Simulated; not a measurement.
LaB2Pt2C:

```
Pt La C B
1.0
    -1.94940    1.94940    5.39390
     1.94940   -1.94940    5.39390
     1.94940    1.94940   -5.39390
Pt La C B
2 1 1 2
Cartesian
  1.9494 0.0000 2.6970
  0.0000 1.9494 2.6970
  0.0000 0.0000 0.0000
  0.0000 0.0000 5.3939
  0.0000 0.0000 6.8806
  0.0000 0.0000 3.9072
```

The cell comes from a database or a generator and needn't be the stable form of this composition.

| Quantity | Value |
| --- | --- |
| Program | unnamed code |
| Task | single point |
| Functional | PBE |
| Potentials or basis | built-in PAW |
| Cutoff | 420 eV (not typed: the program's choice for these potentials) |
| k mesh | 10 × 10 × 10 |
| Occupations | fermi-dirac, width 0.05 eV |
| Spin | no spin polarisation |

On this cell: pressure -0.3 GPa; largest force 0.058 eV/Å; band gap on the k mesh none (metal or under the smearing width).

The same run follows on a disturbed copy (atoms moved at random, drawn with an rms of 0.05 Å):

```
Pt La C B
1.0
    -1.94940    1.94940    5.39390
     1.94940   -1.94940    5.39390
     1.94940    1.94940   -5.39390
Pt La C B
2 1 1 2
Cartesian
  1.9349 -0.0598 2.6812
  -0.0404 1.9037 2.7127
  0.0156 0.0524 -0.0270
  -0.0406 -0.0148 5.4000
  -0.0273 0.0298 6.8605
  0.0278 -0.0240 3.9333
```

Problem. What changes?

Solution. The energy (extrapolated to zero smearing) moves by +11.1 meV/atom; pressure 0.7 GPa; largest force 0.806 eV/Å; band gap on the k mesh none (metal or under the smearing width).

Forces in eV/Å, atoms in the order of the input:
```
Pt  -0.186  0.456  0.053
Pt   0.330 -0.029 -0.087
La  -0.221 -0.388  0.197
C    0.248  0.143 -0.218
B    0.033 -0.258  0.763
B   -0.204  0.075 -0.708
```

Stress tensor (GPa, compression positive):
```
-0.13  0.06  0.13
 0.06 -0.33  0.23
 0.13  0.23  2.55
```

Timing: of two timed runs behind this (PBE single point; inputs of 6 atoms), the shorter took 9.6 s of wall time and the longer 2 min, on 2 threads of Arm Neoverse V1. Launch command: `dft run input.yaml --threads 2 --pin off --max-ram 5120MiB --backend cpu --events-out ev --progress --plain --runs-dir out`. The hosts were shared, so the times are rough. The program was a development build.
